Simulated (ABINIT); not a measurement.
# CaCl2 (Hydrophilite) (Pnnm) in ABINIT: a series of runs

Aim: see how the results for CaCl2 (Hydrophilite) move with the level of theory and the settings. Levels: PBEsol, r2SCAN. Tasks: band structure.

Program: ABINIT 10.8.3 (patched build). These are calculated values, not measurements. Logs are shortened: lines on timing, memory, paths and dates and some standing lists are left out, and cuts for length are marked. The log counts tension as positive stress, the text compression.

## (1) The structure

It takes space group Pnnm (No. 58, orthorhombic). The conventional cell has a = 6.240 Å, b = 6.430 Å, c = 4.200 Å, α = 90.00°, β = 90.00°, γ = 90.00°. Around Ca (site symmetry 2/m) lie 6 Cl at 2.70 to 2.77 Å. Around Cl (site symmetry m) lie 3 Ca at 2.70 to 2.77 Å.

## (2) Band structure, PBEsol

run.abi reads:

```
ndtset 2

pp_dirpath "./"
pseudos "Ca.GGA_PBE-JTH.xml, Cl.GGA_PBE-JTH.xml"

acell 3*1.0
rprim
    11.7918910177     0.0000000000     0.0000000000
     0.0000000000    12.1509389813     0.0000000000
     0.0000000000     0.0000000000     7.9368497234
ntypat 2
znucl 20 17
natom 6
typat 1 1 2 2 2 2
xcart
     3.1200000000     3.2150000000     2.1000000000
     0.0000000000     0.0000000000     0.0000000000
     1.4040000000     5.3047500000     2.1000000000
     4.8360000000     1.1252500000     2.1000000000
     4.5240000000     4.3402500000     0.0000000000
     1.7160000000     2.0897500000     0.0000000000 Angstrom
chkprim 0
chksymtnons 0
tolsym 1.0e-6

ecut 25.0
pawecutdg 47.0
pawxcdev 0

ixc -116133

occopt 3
tsmear 0.00183747

nstep 100

iomode 3
prtwf 0
prteig 0
prtebands 0
prtden1 1

kptopt1 1
ngkpt1 5 4 6
nshiftk1 1
shiftk1 0.0 0.0 0.0
nband1 29
tolvrs1 1.0e-9

iscf2 -2
getden2 1
nband2 35
nbdbuf2 4
tolwfr2 1.0e-11
kptopt2 -9
ndivsm2 5
prteig2 1
kptbounds2
     0.0000000000     0.0000000000     0.0000000000
     0.0000000000     0.0000000000     0.5000000000
     0.5000000000     0.0000000000     0.5000000000
     0.5000000000     0.0000000000     0.0000000000
     0.0000000000     0.0000000000     0.0000000000
     0.0000000000     0.5000000000     0.0000000000
     0.0000000000     0.5000000000     0.5000000000
     0.5000000000     0.5000000000     0.5000000000
     0.5000000000     0.5000000000     0.0000000000
     0.0000000000     0.5000000000     0.0000000000
```

Potentials or basis: JTH PAW PBE v2.0.

Started as:

```sh
$ abinit run.abi > log 2>&1
```

run.abo:

```text
.Version 10.8.3 of ABINIT
 DATASET    1 : space group Pn n m (# 58); Bravais oP (primitive ortho.)
================================================================================
 Values of the parameters that define the memory need for DATASET  1.
     intxc =       0    ionmov =       0      iscf =      17    lmnmax =      18
     lnmax =       6     mgfft =      60  mpssoang =       3    mqgrid =    3750
     natom =       6  nloc_mem =       2    nspden =       1   nspinor =       1
    nsppol =       1      nsym =       8    n1xccc =       1    ntypat =       2
    occopt =       3   xclevel =       2
       mpw =        6834          nfft =      116640          nkpt =          36
 PAW method is used; the additional fine FFT grid is defined by:
   mgfftf=        80    nfftf =    300000
================================================================================
================================================================================

 DATASET    2 : space group Pn n m (# 58); Bravais oP (primitive ortho.)
================================================================================
 Values of the parameters that define the memory need for DATASET  2.
     intxc =       0    ionmov =       0      iscf =      -2    lmnmax =      18
     lnmax =       6     mgfft =      60  mpssoang =       3    mqgrid =    3750
     natom =       6  nloc_mem =       2    nspden =       1   nspinor =       1
    nsppol =       1      nsym =       8    n1xccc =       1    ntypat =       2
    occopt =       3   xclevel =       2
       mpw =        6834          nfft =      116640          nkpt =          58
 PAW method is used; the additional fine FFT grid is defined by:
   mgfftf=        80    nfftf =    300000
================================================================================
================================================================================

--------------------------------------------------------------------------------
------------- Echo of variables that govern the present computation ------------
--------------------------------------------------------------------------------
 -outvars: echo values of preprocessed input variables --------
            acell      1.0000000000E+00  1.0000000000E+00  1.0000000000E+00 Bohr
              amu      4.00780000E+01  3.54527000E+01
          chkprim           0
      chksymtnons           0
             ecut      2.50000000E+01 Hartree
           getden1          0
           getden2          1
             iscf1         17
             iscf2         -2
                       outvar_i_n : Printing only first  50 k-points.
              ixc     -116133
           jdtset        1    2
                       outvar_i_n : Printing only first  50 k-points.
           kptopt1          1
           kptopt2         -9
         kptrlatt        5    0    0      0    4    0      0    0    6
          kptrlen1     4.76210983E+01
          kptrlen2     3.00000000E+01
            natom           6
            nband1         29
            nband2         35
           nbdbuf1          0
           nbdbuf2          4
           ndtset           2
           ndivsm1          0
           ndivsm2          5
            ngfft          54      60      36
          ngfftdg          75      80      50
             nkpt1         36
             nkpt2         58
            nstep         100
             nsym           8
           ntypat           2
           occopt           3
        pawecutdg      4.70000000E+01 Hartree
         pawxcdev           0
        prtebands           0
           prteig1          0
           prteig2          1
            prtwf           0
            rprim      1.1791891018E+01  0.0000000000E+00  0.0000000000E+00
                       0.0000000000E+00  1.2150938981E+01  0.0000000000E+00
                       0.0000000000E+00  0.0000000000E+00  7.9368497234E+00
           shiftk1     0.00000000E+00  0.00000000E+00  0.00000000E+00
           shiftk2     5.00000000E-01  5.00000000E-01  5.00000000E-01
          spgroup          58
           tolsym      1.00000000E-06
           tolvrs1     1.00000000E-09
           tolvrs2     0.00000000E+00
[... 988 lines left out ...]
 -6.9089E-01 -6.9089E-01 -4.5303E-01 -4.5303E-01 -4.4339E-01 -4.4338E-01
 -5.9874E-02 -5.9869E-02 -2.9768E-02 -2.9763E-02 -2.6731E-02 -2.6727E-02
 -2.2430E-02 -2.2428E-02 -1.0424E-02 -1.0421E-02  8.1976E-03  8.1998E-03
  2.2796E-01  2.2796E-01  2.5824E-01  2.5824E-01  2.6090E-01  2.6090E-01
  2.7805E-01  2.7805E-01  2.9546E-01  2.9548E-01  3.1065E-01

--- !ResultsGS
iteration_state: {dtset: 2, }
comment   : Summary of ground state results
lattice_vectors:
- [ 11.7918910,   0.0000000,   0.0000000, ]
- [  0.0000000,  12.1509390,   0.0000000, ]
- [  0.0000000,   0.0000000,   7.9368497, ]
lattice_lengths: [  11.79189,   12.15094,    7.93685, ]
lattice_angles: [ 90.000,  90.000,  90.000, ] # degrees, (23, 13, 12)
lattice_volume:   1.1372121E+03
convergence: {deltae:  0.000E+00, res2:  0.000E+00, residm:  9.989E-12, diffor:  0.000E+00, }
etotal    :  -1.34886468E+02
entropy   :   0.00000000E+00
fermie    :   1.10769783E-01
cartesian_stress_tensor: null
pressure_GPa: null
xred      :
- [  5.0000E-01,   5.0000E-01,   5.0000E-01, Ca]
- [  1.6886E-10,   1.7050E-10,   1.7049E-10, Ca]
- [  2.2500E-01,   8.2500E-01,   5.0000E-01, Cl]
- [  7.7500E-01,   1.7500E-01,   5.0000E-01, Cl]
- [  7.2500E-01,   6.7500E-01,   1.7049E-10, Cl]
- [  2.7500E-01,   3.2500E-01,   1.7049E-10, Cl]
cartesian_forces: null
force_length_stats: {min: null, max: null, mean: null, }
...

 Integrated electronic density in atomic spheres:
 ------------------------------------------------
 Atom  Sphere_radius  Integrated_density
    1        1.91415          7.39136225
    2        1.91415          7.39051941
    3        1.80365          4.36325480
    4        1.80365          4.36325480
    5        1.80365          4.36391097
    6        1.80365          4.36391097

================================================================================

 ----iterations are completed or convergence reached----

 Mean square residual over all n,k,spin=   51.956E-13; max=  99.887E-13
 reduced coordinates (array xred) for    6 atoms
       0.500000000169      0.500000000171      0.500000000170
       0.000000000169      0.000000000171      0.000000000170
       0.225000000152      0.825000000222      0.500000000170
       0.775000000186      0.175000000119      0.500000000170
       0.725000000152      0.675000000119      0.000000000170
       0.275000000186      0.325000000222      0.000000000170

 cartesian coordinates (angstrom) at end:
    1      3.11999999894633     3.21499999890367     2.09999999928393
    2      0.00000000105367     0.00000000109633     0.00000000071607
    3      1.40400000000000     5.30474999780734     2.09999999928393
    4      4.83599999789267     1.12525000000000     2.09999999928393
    5      4.52399999789267     4.34024999780734     0.00000000071607
    6      1.71600000000000     2.08975000000000     0.00000000071607
 length scales=  1.000000000000  1.000000000000  1.000000000000 bohr
              =  0.529177210544  0.529177210544  0.529177210544 angstroms
 Eigenvalues (hartree) for nkpt=  58  k points:
 kpt#   1, nband= 35, wtk=  1.00000, kpt=  0.0000  0.0000  0.0000 (reduced coord)
  -1.38613   -1.38608   -0.69358   -0.69352   -0.69170   -0.69165   -0.69101   -0.69078
  -0.46144   -0.44665   -0.44232   -0.44187   -0.08273   -0.04754   -0.04655   -0.03406
  -0.02549   -0.02532   -0.02418   -0.02294    0.00269    0.01265    0.01308    0.01805
   0.21256    0.21758    0.23474    0.24550    0.25074    0.25148    0.26961    0.29225
   0.29363    0.30465    0.31487
 kpt#   2, nband= 35, wtk=  1.00000, kpt=  0.0000  0.0000  0.0625 (reduced coord)
  -1.38613   -1.38608   -0.69354   -0.69348   -0.69169   -0.69164   -0.69113   -0.69090
  -0.46106   -0.44654   -0.44240   -0.44196   -0.08203   -0.04736   -0.04593   -0.03496
  -0.02650   -0.02637   -0.02450   -0.02086    0.00061    0.01203    0.01254    0.01755
   0.21439    0.22084    0.23572    0.24437    0.25032    0.25038    0.27044    0.29150
   0.29668    0.30490    0.31762
 kpt#   3, nband= 35, wtk=  1.00000, kpt=  0.0000  0.0000  0.1250 (reduced coord)
  -1.38612   -1.38607   -0.69343   -0.69336   -0.69169   -0.69163   -0.69147   -0.69126
  -0.45996   -0.44623   -0.44263   -0.44222   -0.07996   -0.04688   -0.04410   -0.03675
  -0.02972   -0.02886   -0.02243   -0.01872   -0.00511    0.01026    0.01096    0.01601
   0.21946    0.22979    0.23869    0.24238    0.24813    0.24961    0.27262    0.28954
[... 317 lines left out ...]
   0.22737    0.22737    0.25661    0.25662    0.26007    0.26007    0.27425    0.27425
   0.30211    0.30213    0.31579
 kpt#  57, nband= 35, wtk=  1.00000, kpt=  0.1000  0.5000  0.0000 (reduced coord)
  -1.38611   -1.38611   -0.69294   -0.69294   -0.69231   -0.69231   -0.69089   -0.69089
  -0.45304   -0.45303   -0.44339   -0.44338   -0.06073   -0.06073   -0.02962   -0.02961
  -0.02671   -0.02671   -0.02101   -0.02100   -0.01045   -0.01044    0.00767    0.00767
   0.22787    0.22787    0.25870    0.25870    0.25958    0.25958    0.27675    0.27675
   0.29741    0.29745    0.31230
 kpt#  58, nband= 35, wtk=  1.00000, kpt=  0.0000  0.5000  0.0000 (reduced coord)
  -1.38611   -1.38611   -0.69269   -0.69269   -0.69256   -0.69256   -0.69089   -0.69089
  -0.45303   -0.45303   -0.44339   -0.44338   -0.05987   -0.05987   -0.02977   -0.02976
  -0.02673   -0.02673   -0.02243   -0.02243   -0.01042   -0.01042    0.00820    0.00820
   0.22796    0.22796    0.25824    0.25824    0.26090    0.26090    0.27805    0.27805
   0.29546    0.29548    0.31065

== END DATASET(S) ==============================================================
================================================================================

 -outvars: echo values of variables after computation  --------
            acell      1.0000000000E+00  1.0000000000E+00  1.0000000000E+00 Bohr
           etotal1    -1.3488646822E+02
            fcart1    -0.0000000000E+00 -0.0000000000E+00 -4.2407335986E-30
                      -0.0000000000E+00 -0.0000000000E+00 -4.2407335986E-30
                      -2.9325131852E-03  2.5093772585E-03 -5.5129536782E-29
                       2.9325131852E-03 -2.5093772585E-03  9.7536872769E-29
                      -2.9325131852E-03 -2.5093772585E-03 -4.2407335986E-30
                       2.9325131852E-03  2.5093772585E-03 -2.9685135191E-29
            rprim      1.1791891018E+01  0.0000000000E+00  0.0000000000E+00
                       0.0000000000E+00  1.2150938981E+01  0.0000000000E+00
                       0.0000000000E+00  0.0000000000E+00  7.9368497234E+00
           strten1     2.5914928904E-05  1.9157501598E-05  5.1660792698E-05
                       0.0000000000E+00  0.0000000000E+00  0.0000000000E+00
           xangst      3.1199999989E+00  3.2149999989E+00  2.0999999993E+00
                       1.0536661936E-09  1.0963282252E-09  7.1606760472E-10
                       1.4040000000E+00  5.3047499978E+00  2.0999999993E+00
                       4.8359999979E+00  1.1252500000E+00  2.0999999993E+00
                       4.5239999979E+00  4.3402499978E+00  7.1606760472E-10
                       1.7160000000E+00  2.0897500000E+00  7.1606760472E-10
             xred      5.0000000017E-01  5.0000000017E-01  5.0000000017E-01
                       1.6885676191E-10  1.7050205692E-10  1.7049228695E-10
                       2.2500000015E-01  8.2500000022E-01  5.0000000017E-01
                       7.7500000019E-01  1.7500000012E-01  5.0000000017E-01
                       7.2500000015E-01  6.7500000012E-01  1.7049228695E-10
                       2.7500000019E-01  3.2500000022E-01  1.7049228695E-10
 Calculation completed.
```

Run time: 12 min. Hardware: 1 thread of Arm Neoverse V1, shared host; peak memory 0.36 GiB.

What came out:

```
Free energy                                           : -3670.4478 eV
Pressure                                              : -0.9 GPa
Largest force                                         : 0.198 eV/Å
Band gap on the k mesh                                : 5.29 eV, direct
Band gap along the path                               : 5.29 eV, direct
Valence electrons inside the program's atomic spheres : Ca 7.39; Cl 4.36
```

Forces in eV/Å, atoms in the order of the input:
```
Ca   0.000  0.000  0.000
Ca   0.000  0.000  0.000
Cl  -0.151  0.129  0.000
Cl   0.151 -0.129  0.000
Cl  -0.151 -0.129  0.000
Cl   0.151  0.129  0.000
```

Levels at the corners of the path, in eV from the valence-band top:
| point | band 21 | band 22 | band 23 | band 24 | band 25 | band 26 | band 27 | band 28 |
| --- | --- | --- | --- | --- | --- | --- | --- | --- |
| Γ | -0.42 | -0.15 | -0.14 | 0.00 | 5.29 | 5.43 | 5.90 | 6.19 |
| X | -0.85 | -0.85 | -0.53 | -0.53 | 6.34 | 6.34 | 6.36 | 6.36 |
| S | -0.73 | -0.73 | -0.33 | -0.33 | 5.78 | 5.78 | 6.60 | 6.60 |
| Y | -0.74 | -0.74 | -0.16 | -0.16 | 5.76 | 5.76 | 6.55 | 6.55 |
| Γ | -0.42 | -0.15 | -0.14 | 0.00 | 5.29 | 5.43 | 5.90 | 6.19 |
| Z | -0.78 | -0.77 | -0.27 | -0.27 | 5.71 | 5.71 | 6.54 | 6.54 |
| U | -0.53 | -0.53 | -0.48 | -0.48 | 5.53 | 5.53 | 6.60 | 6.60 |
| R | -0.41 | -0.40 | -0.29 | -0.29 | 6.17 | 6.17 | 6.18 | 6.18 |
| T | -0.61 | -0.61 | -0.56 | -0.56 | 5.61 | 5.61 | 6.33 | 6.33 |
| Z | -0.78 | -0.77 | -0.27 | -0.27 | 5.71 | 5.71 | 6.54 | 6.54 |

Caveat: the PAW data sets were made with another functional, which shifts forces and pressure a little. Expect the measured gap to be larger: semilocal functionals such as PBEsol lack the derivative discontinuity.

## (3) Band structure, r2SCAN

run.abi, as its differences from that of step 2:

```diff
@@ -25,7 +25,8 @@
 
-ecut 25.0
-pawecutdg 47.0
+ecut 30.0
+pawecutdg 52.0
+
+ixc -497498
+usekden 1
 pawxcdev 0
-
-ixc -116133
 
@@ -41,5 +42,6 @@
 prtden1 1
+prtkden1 1
 
 kptopt1 1
-ngkpt1 5 4 6
+ngkpt1 2 2 3
 nshiftk1 1
@@ -47,3 +49,3 @@
 nband1 29
-tolvrs1 1.0e-9
+tolvrs1 1.0e-7
 
@@ -51,2 +53,3 @@
 getden2 1
+getkden2 1
 nband2 35
```

Potentials or basis: JTH PAW PBE v2.0.

Started as:

```sh
$ abinit run.abi > log 2>&1
```

Wall time 26 min (1 thread of Arm Neoverse V1, shared host); peak memory 0.5 GiB.

The run converged. Its results:

```yaml
Free_energy: -3245.1802 eV
Pressure: 0.0 GPa
Largest_force: 0.175 eV/Å
Band_gap_on_the_k_mesh: 5.98 eV, direct
Band_gap_along_the_path: 5.98 eV, direct
Valence_electrons_inside_the_program's_atomic_spheres: Ca 7.38; Cl 4.38
```

Forces in eV/Å, atoms in the order of the input:
```
Ca   0.000  0.000  0.000
Ca   0.000  0.000  0.000
Cl  -0.120  0.127  0.000
Cl   0.120 -0.127  0.000
Cl  -0.120 -0.127  0.000
Cl   0.120  0.127  0.000
```

Stress tensor (GPa, compression positive):
```
 0.12  0.00  0.00
 0.00  0.39  0.00
 0.00  0.00 -0.64
```

Levels at the corners of the path, in eV from the valence-band top:
```csv
point,band 20,band 21,band 22,band 23,band 24,band 25,band 26,band 27,band 28,band 29
Γ,-1.13,-0.44,-0.16,-0.15,0.00,5.98,6.22,6.72,6.91,7.05
X,-1.06,-0.84,-0.84,-0.53,-0.53,7.05,7.05,7.07,7.07,7.38
S,-1.23,-0.72,-0.72,-0.33,-0.33,6.50,6.50,7.32,7.32,7.75
Y,-1.11,-0.75,-0.75,-0.16,-0.16,6.46,6.46,7.27,7.27,7.36
Γ,-1.13,-0.44,-0.16,-0.15,0.00,5.98,6.22,6.72,6.91,7.05
Z,-1.09,-0.79,-0.79,-0.27,-0.27,6.40,6.40,7.28,7.28,7.33
U,-1.25,-0.54,-0.54,-0.47,-0.47,6.23,6.23,7.32,7.32,7.77
R,-1.04,-0.41,-0.41,-0.30,-0.30,6.88,6.88,6.89,6.89,7.62
T,-0.80,-0.62,-0.62,-0.55,-0.55,6.31,6.31,7.06,7.06,7.47
Z,-1.09,-0.79,-0.79,-0.27,-0.27,6.40,6.40,7.28,7.28,7.33
```

Caveat: the k mesh is coarse (spacing up to 0.50 Å⁻¹), so the values aren't converged; totals of a meta-GGA on PAW files have another zero than those of a GGA; the PAW data sets were made with another functional, which shifts forces and pressure a little.
